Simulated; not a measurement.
Input and command of a calculation (plane waves; scalar-relativistic PAW potentials unless the input names others):

```yaml
crystal:
  lattice:
    - [2.7327978157, 0.0, 0.0]
    - [0.0, 2.8348251841, 0.0]
    - [0.0, 0.0, 4.0137826216]
  atoms:
    - { symbol: Ti, position: [0.5, 0.5, 0.5] }
    - { symbol: Ga, position: [0.0, 0.0, 0.0] }
basis:
  ecutwfc: 420
kpoints:
  mp_grid: { grid: [14, 14, 10] }
hamiltonian:
  xc: pbe
scf:
  occupations: { method: gaussian, width: 0.1 }
  max_iter: 100
output:
  forces: true
  eigenvalues: true
  stress: true
ENCUT: 0.3
```

```bash
dft run input.yaml --threads 1 --pin off --max-ram 1331MiB --backend cpu --events-out ev --progress --plain --runs-dir out
```

Q: What is wrong with this input?

A: The program refuses it, because of a keyword of another program (ENCUT: not typed → 0.3). Without that key it is accepted.

Abridged log:
```
Error: YAML parse error: error: line 22 column 1: unknown field `ENCUT`, expected one of crystal, accuracy, basis, kpoints, hamiltonian, magnetization, projection, total_charge, correlation, batch, efield, external_charges, scf, relax, neb, saddle, md, ramp, phonons, dielectric, real_time, elastic, magnetic_configurations, gw, evaluate, workflow, output, checkpoint, execution
  --> <input>:22:1
   |
20 |   eigenvalues: true
21 |   stress: true
22 | ENCUT: 0.3
   | ^ unknown field `ENCUT`, expected one of crystal, accuracy, basis, kpoints, hamiltonian, magnetization, projection, total_charge, correlation, batch, efield, external_charges, scf, relax, neb, saddle, md, ramp, phonons, dielectric, real_time, elastic, magnetic_configurations, gw, evaluate, workflow, output, checkpoint, execution
```